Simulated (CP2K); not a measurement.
# InRh (Pm-3m) in CP2K: reference runs, part 2 of 2

CP2K 2026.2. Earlier steps stand in the parts before.

## Step 5: Single point, PBE, 16.65 Å³/atom (volume scaled by 1.02)

Contents of inrh_eos.inp:

```
&GLOBAL
  PROJECT inrh_eos
  RUN_TYPE ENERGY_FORCE
  PRINT_LEVEL LOW
&END GLOBAL
&FORCE_EVAL
  METHOD QS
  STRESS_TENSOR ANALYTICAL
  &DFT
    BASIS_SET_FILE_NAME BASIS_MOLOPT_UZH
    POTENTIAL_FILE_NAME POTENTIAL_UZH
    WFN_RESTART_FILE_NAME previous-RESTART.kp
    &MGRID
      CUTOFF 450
      REL_CUTOFF 60
      NGRIDS 4
    &END MGRID
    &QS
      METHOD GPW
      EPS_DEFAULT 1.0E-10
    &END QS
    &KPOINTS
      SCHEME MONKHORST-PACK 8 8 8
      GAMMA_CENTERED T
      SYMMETRY T
      SYMMETRY_BACKEND SPGLIB
    &END KPOINTS
    &SCF
      SCF_GUESS RESTART
      EPS_SCF 1.0E-6
      MAX_SCF 100
      ADDED_MOS 13
      CHOLESKY OFF
      EPS_EIGVAL 1.0E-7
      &DIAGONALIZATION ON
        ALGORITHM STANDARD
      &END DIAGONALIZATION
      &MIXING ON
        METHOD BROYDEN_MIXING
        ALPHA 0.4
        BETA 1.5
        NBUFFER 8
      &END MIXING
      &SMEAR ON
        METHOD FERMI_DIRAC
        ELECTRONIC_TEMPERATURE [K] 580.226
      &END SMEAR
    &END SCF
    &XC
      &XC_FUNCTIONAL
        &GGA_X_PBE
        &END GGA_X_PBE
        &GGA_C_PBE
        &END GGA_C_PBE
      &END XC_FUNCTIONAL
    &END XC
    &PRINT
      &KPOINTS ON
      &END KPOINTS
      &MULLIKEN ON
      &END MULLIKEN
      &MO ON
        ENERGIES T
        OCCUPATION_NUMBERS T
        &EACH
          QS_SCF 0
        &END EACH
        ADD_LAST NUMERIC
      &END MO
    &END PRINT
  &END DFT
  &SUBSYS
    &CELL
      A 3.2171661798 0.0000000000 0.0000000000
      B 0.0000000000 3.2171661798 0.0000000000
      C 0.0000000000 0.0000000000 3.2171661798
      PERIODIC XYZ
    &END CELL
    &COORD
      SCALED
      In  0.5000000000 0.5000000000 0.5000000000
      Rh  0.0000000000 0.0000000000 0.0000000000
    &END COORD
    &KIND In
      BASIS_SET TZVP-MOLOPT-PBE-GTH-q13
      POTENTIAL GTH-PBE-q13
    &END KIND
    &KIND Rh
      BASIS_SET TZVP-MOLOPT-PBE-GTH-q17
      POTENTIAL GTH-PBE-q17
    &END KIND
    &PRINT
      &ATOMIC_COORDINATES ON
      &END ATOMIC_COORDINATES
      &CELL ON
      &END CELL
      &SYMMETRY ON
      &END SYMMETRY
    &END PRINT
  &END SUBSYS
  &PRINT
    &FORCES ON
    &END FORCES
    &STRESS_TENSOR ON
    &END STRESS_TENSOR
  &END PRINT
&END FORCE_EVAL
```

Potentials or basis: POTENTIAL_UZH In GTH-PBE-q13, Rh GTH-PBE-q17; TZVP-MOLOPT-PBE-GTH basis.

The run is started by

```console
$ OMP_NUM_THREADS=1 cp2k.psmp -i inrh_eos.inp -o inrh_eos.out
```

inrh_eos.out:

```text

 CP2K| version string:                                       CP2K version 2026.2
 CP2K| Input file name                                              inrh_eos.inp

 GLOBAL| Force Environment number                                              1
 GLOBAL| Basis set file name                                    BASIS_MOLOPT_UZH
 GLOBAL| Potential file name                                       POTENTIAL_UZH
 GLOBAL| MM Potential file name                                     MM_POTENTIAL
 GLOBAL| Coordinate file name                                      __STD_INPUT__
 GLOBAL| Method name                                                        CP2K
 GLOBAL| Project name                                                   inrh_eos
 GLOBAL| Run type                                                   ENERGY_FORCE
 GLOBAL| FFT library                                                       FFTW3
[... 6 lines left out ...]
 GLOBAL| Total number of message passing processes                             1
 GLOBAL| Number of threads for this process                                    1
 GLOBAL| CPU model name                          Intel(R) Xeon(R) Platinum 8488C

 CELL| Volume [angstrom^3]:                                            33.298179
[... 659 lines left out ...]

 !-----------------------------------------------------------------------------!

 ENERGY| Total FORCE_EVAL ( QS ) energy [hartree]           -165.892953132167776

 FORCES| Atomic forces [hartree/bohr]
 FORCES|   Atom     x               y               z               |f|
 FORCES|      1 -6.35535478E-09 -3.21707062E-09  5.16624217E-09   8.79943952E-09
 FORCES|      2  3.02389696E-09 -1.14134326E-10 -8.49724739E-09   9.01998851E-09
 FORCES| Sum    -3.33145782E-09 -3.33120495E-09 -3.33100522E-09
 FORCES| Total atomic force                                       5.76984692E-09

 STRESS| Analytical stress tensor [bar]
 STRESS|                        x                   y                   z
 STRESS|      x        4.90352465769E+04   2.42457682039E-02  -3.71210898732E-03
 STRESS|      y        2.42457682039E-02   4.90352252514E+04  -7.07342948774E-03
 STRESS|      z       -3.71210898732E-03  -7.07342948774E-03   4.90352168927E+04
 STRESS| 1/3 Trace                                             4.90352295737E+04
 STRESS| Determinant                                           1.17902941108E+14

 STRESS| Eigenvectors and eigenvalues of the analytical stress tensor [bar]
 STRESS|                        1                   2                   3
 STRESS| Eigenvalues   4.90352076186E+04   4.90352176503E+04   4.90352634521E+04
 STRESS|      x          -0.450146690540      0.348463720807      0.822156306475
 STRESS|      y           0.787693838946     -0.278721282123      0.549411378639
 STRESS|      z           0.420602393100      0.894923171101     -0.149017263245
```

What came out:

```yaml
Free_energy: -4514.1768 eV
Pressure: 4.9 GPa
Band_gap_on_the_k_mesh: none (metal or under the smearing width)
Mulliken_charges: In +0.03; Rh -0.03 e
```

Caveat: Mulliken charges move with the basis; the basis of atomic orbitals isn't converged, which shifts pressures, moduli and gaps.

## Step 6: Single point, PBE, 15.67 Å³/atom (volume scaled by 0.96)

inrh_eos.inp, as its differences from that of step 5:

```diff
@@ -73,5 +73,5 @@
     &CELL
-      A 3.2171661798 0.0000000000 0.0000000000
-      B 0.0000000000 3.2171661798 0.0000000000
-      C 0.0000000000 0.0000000000 3.2171661798
+      A 3.1528055158 0.0000000000 0.0000000000
+      B 0.0000000000 3.1528055158 0.0000000000
+      C 0.0000000000 0.0000000000 3.1528055158
       PERIODIC XYZ
```

Potentials or basis: POTENTIAL_UZH In GTH-PBE-q13, Rh GTH-PBE-q17; TZVP-MOLOPT-PBE-GTH basis.

The run is started by

```console
$ OMP_NUM_THREADS=1 cp2k.psmp -i inrh_eos.inp -o inrh_eos.out
```

The run converged. Its results:

```
Free energy            : -4514.0460 eV
Pressure               : 17.2 GPa
Band gap on the k mesh : none (metal or under the smearing width)
Mulliken charges       : In +0.04; Rh -0.04 e
```

Caveat: Mulliken charges move with the basis; the basis of atomic orbitals isn't converged, which shifts pressures, moduli and gaps.

## Step 7: Single point, PBE, 16.98 Å³/atom (volume scaled by 1.04)

inrh_eos.inp, as its differences from that of step 6:

```diff
@@ -73,5 +73,5 @@
     &CELL
-      A 3.1528055158 0.0000000000 0.0000000000
-      B 0.0000000000 3.1528055158 0.0000000000
-      C 0.0000000000 0.0000000000 3.1528055158
+      A 3.2380574546 0.0000000000 0.0000000000
+      B 0.0000000000 3.2380574546 0.0000000000
+      C 0.0000000000 0.0000000000 3.2380574546
       PERIODIC XYZ
```

The run is started by

```console
$ OMP_NUM_THREADS=1 cp2k.psmp -i inrh_eos.inp -o inrh_eos.out
```

The run converged. Its results:

```yaml
Free_energy: -4514.1901 eV
Pressure: 1.7 GPa
Band_gap_on_the_k_mesh: none (metal or under the smearing width)
Mulliken_charges: In +0.03; Rh -0.03 e
```

Caveat: Mulliken charges move with the basis; the basis of atomic orbitals isn't converged, which shifts pressures, moduli and gaps.

## Step 8: Single point, PBE, 15.34 Å³/atom (volume scaled by 0.94)

inrh_eos.inp, as its differences from that of step 7:

```diff
@@ -73,5 +73,5 @@
     &CELL
-      A 3.2380574546 0.0000000000 0.0000000000
-      B 0.0000000000 3.2380574546 0.0000000000
-      C 0.0000000000 0.0000000000 3.2380574546
+      A 3.1307572035 0.0000000000 0.0000000000
+      B 0.0000000000 3.1307572035 0.0000000000
+      C 0.0000000000 0.0000000000 3.1307572035
       PERIODIC XYZ
```

The run is started by

```console
$ OMP_NUM_THREADS=1 cp2k.psmp -i inrh_eos.inp -o inrh_eos.out
```

The run converged. Its results:

* Free energy: -4513.9658 eV
* Pressure: 22.4 GPa
* Band gap on the k mesh: none (metal or under the smearing width)
* Mulliken charges: In +0.05; Rh -0.05 e

Caveat: Mulliken charges move with the basis; the basis of atomic orbitals isn't converged, which shifts pressures, moduli and gaps.

## Step 9: Single point, PBE, 17.30 Å³/atom (volume scaled by 1.06)

inrh_eos.inp, as its differences from that of step 8:

```diff
@@ -73,5 +73,5 @@
     &CELL
-      A 3.1307572035 0.0000000000 0.0000000000
-      B 0.0000000000 3.1307572035 0.0000000000
-      C 0.0000000000 0.0000000000 3.1307572035
+      A 3.2586825805 0.0000000000 0.0000000000
+      B 0.0000000000 3.2586825805 0.0000000000
+      C 0.0000000000 0.0000000000 3.2586825805
       PERIODIC XYZ
```

Potentials or basis: POTENTIAL_UZH In GTH-PBE-q13, Rh GTH-PBE-q17; TZVP-MOLOPT-PBE-GTH basis.

The run is started by

```console
$ OMP_NUM_THREADS=1 cp2k.psmp -i inrh_eos.inp -o inrh_eos.out
```

The run converged. Its results:

```yaml
Free_energy: -4514.1910 eV
Pressure: -1.2 GPa
Band_gap_on_the_k_mesh: none (metal or under the smearing width)
Mulliken_charges: In +0.03; Rh -0.03 e
```

Caveat: Mulliken charges move with the basis; the basis of atomic orbitals isn't converged, which shifts pressures, moduli and gaps.

## Step 10: Equation of state, PBE

This step only gathers the single runs of the series.

What came out:

* Equilibrium volume: 17.16 Å³/atom
* Bulk modulus: 150 GPa
* Pressure derivative of the bulk modulus: 5.0

Energy against volume, from the lowest point:
```csv
volume (Å³/atom),energy (meV/atom)
15.343,112.61
15.670,72.50
15.996,42.19
16.323,20.72
16.649,7.09
16.976,0.45
17.302,0.00
```

Caveat: the basis of atomic orbitals isn't converged, which shifts pressures, moduli and gaps.

## Step 11: Single point, PBE (atoms moved at random, drawn with an rms of 0.05 Å)

Contents of inrh_scf.inp:

```
&GLOBAL
  PROJECT inrh_scf
  RUN_TYPE ENERGY_FORCE
  PRINT_LEVEL LOW
&END GLOBAL
&FORCE_EVAL
  METHOD QS
  STRESS_TENSOR ANALYTICAL
  &DFT
    BASIS_SET_FILE_NAME BASIS_MOLOPT_UZH
    POTENTIAL_FILE_NAME POTENTIAL_UZH
    &MGRID
      CUTOFF 450
      REL_CUTOFF 60
      NGRIDS 4
    &END MGRID
    &QS
      METHOD GPW
      EPS_DEFAULT 1.0E-10
    &END QS
    &KPOINTS
      SCHEME MONKHORST-PACK 8 8 8
      GAMMA_CENTERED T
      SYMMETRY T
      SYMMETRY_BACKEND SPGLIB
    &END KPOINTS
    &SCF
      SCF_GUESS ATOMIC
      EPS_SCF 1.0E-6
      MAX_SCF 100
      ADDED_MOS 13
      CHOLESKY OFF
      EPS_EIGVAL 1.0E-7
      &DIAGONALIZATION ON
        ALGORITHM STANDARD
      &END DIAGONALIZATION
      &MIXING ON
        METHOD BROYDEN_MIXING
        ALPHA 0.4
        BETA 1.5
        NBUFFER 8
      &END MIXING
      &SMEAR ON
        METHOD FERMI_DIRAC
        ELECTRONIC_TEMPERATURE [K] 580.226
      &END SMEAR
    &END SCF
    &XC
      &XC_FUNCTIONAL PBE
      &END XC_FUNCTIONAL
    &END XC
    &PRINT
      &KPOINTS ON
      &END KPOINTS
      &MULLIKEN ON
      &END MULLIKEN
      &MO ON
        ENERGIES T
        OCCUPATION_NUMBERS T
        &EACH
          QS_SCF 0
        &END EACH
        ADD_LAST NUMERIC
      &END MO
      &LOWDIN ON
      &END LOWDIN
      &HIRSHFELD ON
        SHAPE_FUNCTION DENSITY
      &END HIRSHFELD
      &E_DENSITY_CUBE ON
        STRIDE 1
      &END E_DENSITY_CUBE
      &V_HARTREE_CUBE ON
        STRIDE 1
      &END V_HARTREE_CUBE
      &ELF_CUBE ON
        STRIDE 1
      &END ELF_CUBE
    &END PRINT
  &END DFT
  &SUBSYS
    &CELL
      ABC 3.1960000000 3.1960000000 3.1960000000
      ALPHA_BETA_GAMMA 90.0000000000 90.0000000000 90.0000000000
      PERIODIC XYZ
    &END CELL
    &COORD
      In  1.5309159600 1.5798946600 1.5494879160
      Rh  -0.0105116440 -0.0420305960 -0.0173926320
    &END COORD
    &KIND In
      BASIS_SET TZVP-MOLOPT-PBE-GTH-q13
      POTENTIAL GTH-PBE-q13
    &END KIND
    &KIND Rh
      BASIS_SET TZVP-MOLOPT-PBE-GTH-q17
      POTENTIAL GTH-PBE-q17
    &END KIND
    &PRINT
      &ATOMIC_COORDINATES ON
      &END ATOMIC_COORDINATES
      &CELL ON
      &END CELL
      &SYMMETRY ON
      &END SYMMETRY
    &END PRINT
  &END SUBSYS
  &PRINT
    &FORCES ON
    &END FORCES
    &STRESS_TENSOR ON
    &END STRESS_TENSOR
  &END PRINT
&END FORCE_EVAL
```

Potentials or basis: POTENTIAL_UZH In GTH-PBE-q13, Rh GTH-PBE-q17; TZVP-MOLOPT-PBE-GTH basis.

The run is started by

```console
$ OMP_NUM_THREADS=1 cp2k.psmp -i inrh_scf.inp -o inrh_scf.out
```

inrh_scf.out:

```text

 CP2K| version string:                                       CP2K version 2026.2
 CP2K| Input file name                                              inrh_scf.inp

 GLOBAL| Force Environment number                                              1
 GLOBAL| Basis set file name                                    BASIS_MOLOPT_UZH
 GLOBAL| Potential file name                                       POTENTIAL_UZH
 GLOBAL| MM Potential file name                                     MM_POTENTIAL
 GLOBAL| Coordinate file name                                      __STD_INPUT__
 GLOBAL| Method name                                                        CP2K
 GLOBAL| Project name                                                   inrh_scf
 GLOBAL| Run type                                                   ENERGY_FORCE
 GLOBAL| FFT library                                                       FFTW3
[... 6 lines left out ...]
 GLOBAL| Total number of message passing processes                             1
 GLOBAL| Number of threads for this process                                    1
 GLOBAL| CPU model name                          Intel(R) Xeon(R) Platinum 8488C

 CELL| Volume [angstrom^3]:                                            32.645274
 CELL| Vector a [angstrom]:       3.196     0.000     0.000   |a| =     3.196000
 CELL| Vector b [angstrom]:       0.000     3.196     0.000   |b| =     3.196000
 CELL| Vector c [angstrom]:       0.000     0.000     3.196   |c| =     3.196000
 CELL| Angle (b,c), alpha [degree]:                                    90.000000
 CELL| Angle (a,c), beta  [degree]:                                    90.000000
 CELL| Angle (a,b), gamma [degree]:                                    90.000000
 CELL| Numerically orthorhombic:                                             YES
 CELL| Periodicity                                                           XYZ

 CELL_REF| Volume [angstrom^3]:                                        32.645274
 CELL_REF| Vector a [angstrom     3.196     0.000     0.000   |a| =     3.196000
 CELL_REF| Vector b [angstrom     0.000     3.196     0.000   |b| =     3.196000
 CELL_REF| Vector c [angstrom     0.000     0.000     3.196   |c| =     3.196000
 CELL_REF| Angle (b,c), alpha [degree]:                                90.000000
 CELL_REF| Angle (a,c), beta  [degree]:                                90.000000
 CELL_REF| Angle (a,b), gamma [degree]:                                90.000000
 CELL_REF| Numerically orthorhombic:                                         YES
 CELL_REF| Periodicity                                                       XYZ

[... 9 lines left out ...]

  Total number of            - Atomic kinds:                                   2
[... 152 lines left out ...]
 MO|      3              -1.196710             -32.564122               2.000000
 MO|      4              -1.196665             -32.562909               2.000000
 MO|      5              -0.050522              -1.374776               2.000000
 MO|      6              -0.049010              -1.333626               2.000000
[... 462 lines left out ...]
 MO|     27               1.441305              39.219906               0.000000
 MO|     28               1.451735              39.503722               0.000000
 MO| Sum:                                                              30.000000
 MO| E(Fermi):            0.501743 a.u.         13.653120 eV

 [... the levels of further k-points ...]

 The electron density is written in Cube    file format to the file:

 inrh_scf-ELECTRON_DENSITY-1_0.cube

 !-----------------------------------------------------------------------------!
                     Mulliken Population Analysis

 #  Atom  Element  Kind  Atomic population                           Net charge
       1     In       1         12.963391                              0.036609
       2     Rh       2         17.036609                             -0.036609
 # Total charge                             30.000000                  0.000000

 !-----------------------------------------------------------------------------!

 !-----------------------------------------------------------------------------!
                           Hirshfeld Charges

  #Atom  Element  Kind  Ref Charge     Population                    Net charge
      1       In     1      13.000         12.903                         0.097
      2       Rh     2      17.000         17.097                        -0.097

  Total Charge                                                            0.000
 !-----------------------------------------------------------------------------!

 LOWDIN POPULATION ANALYSIS

 #  Atom  Element  Kind  Atomic population                           Net charge
       1     In       1         12.967338                              0.032662
       2     Rh       2         17.032662                             -0.032662
 # Total charge                             30.000000                  0.000000

               ----- ELF is computed on the real space grid -----

 ELF is written in Cube    file format to the file:

 inrh_scf-ELF_S1-1_0.cube

 ENERGY| Total FORCE_EVAL ( QS ) energy [hartree]           -165.891339615270681

 FORCES| Atomic forces [hartree/bohr]
 FORCES|   Atom     x               y               z               |f|
 FORCES|      1  7.79624091E-03 -3.28964908E-03  4.29271220E-03   9.48844252E-03
 FORCES|      2 -7.80837693E-03  3.33720547E-03 -4.33158655E-03   9.53259318E-03
 FORCES| Sum    -1.21360186E-05  4.75563891E-05 -3.88743459E-05
 FORCES| Total atomic force                                       6.26107647E-05

 STRESS| Analytical stress tensor [bar]
 STRESS|                        x                   y                   z
 STRESS|      x        8.74886035248E+04  -2.08448742252E+03   2.70672056254E+03
 STRESS|      y       -2.08448742252E+03   8.96834828559E+04  -1.15753304501E+03
 STRESS|      z        2.70672056254E+03  -1.15753304501E+03   8.93554190756E+04
 STRESS| 1/3 Trace                                             8.88425018188E+04
 STRESS| Determinant                                           6.99958405480E+14

 STRESS| Eigenvectors and eigenvalues of the analytical stress tensor [bar]
 STRESS|                        1                   2                   3
 STRESS| Eigenvalues   8.52702738743E+04   8.84280739698E+04   9.28291576123E+04
 STRESS|      x           0.836161798515      0.112433514680     -0.536835311321
 STRESS|      y           0.269672408475      0.768015343559      0.580886584598
 STRESS|      z          -0.477608876396      0.630484842669     -0.611864874260
```

What came out:

```yaml
Free_energy: -4514.1329 eV
Pressure: 8.9 GPa
Largest_force: 0.490 eV/Å
Band_gap_on_the_k_mesh: none (metal or under the smearing width)
Mulliken_charges: In +0.04; Rh -0.04 e
Hirshfeld_charges: In +0.10; Rh -0.10 e
```

Forces on the atoms (eV/Å):
```
In   0.401 -0.169  0.221
Rh  -0.402  0.172 -0.223
```

Caveat: Mulliken charges move with the basis; the basis of atomic orbitals isn't converged, which shifts pressures, moduli and gaps.

## Step 12: Summary

| task | cell | NGRIDS | gap on the mesh (eV) | pressure (GPa) |
| --- | --- | --- | --- | --- |
| single point | as given | 5 | none | 8.5 |
| equation of state | as given | 4 | - | - |
| single point | atoms moved at random, drawn with an rms of 0.05 Å | 4 | none | 8.9 |

Alike in all rows: level PBE; potentials or basis POTENTIAL_UZH In GTH-PBE-q13, Rh GTH-PBE-q17; TZVP-MOLOPT-PBE-GTH basis; no spin polarisation; k mesh 8 × 8 × 8; smearing fermi-dirac 0.05 eV.

Caveats: the basis of atomic orbitals isn't converged, which shifts pressures, moduli and gaps.

Absolute energies hang on the potentials; compare differences alone.
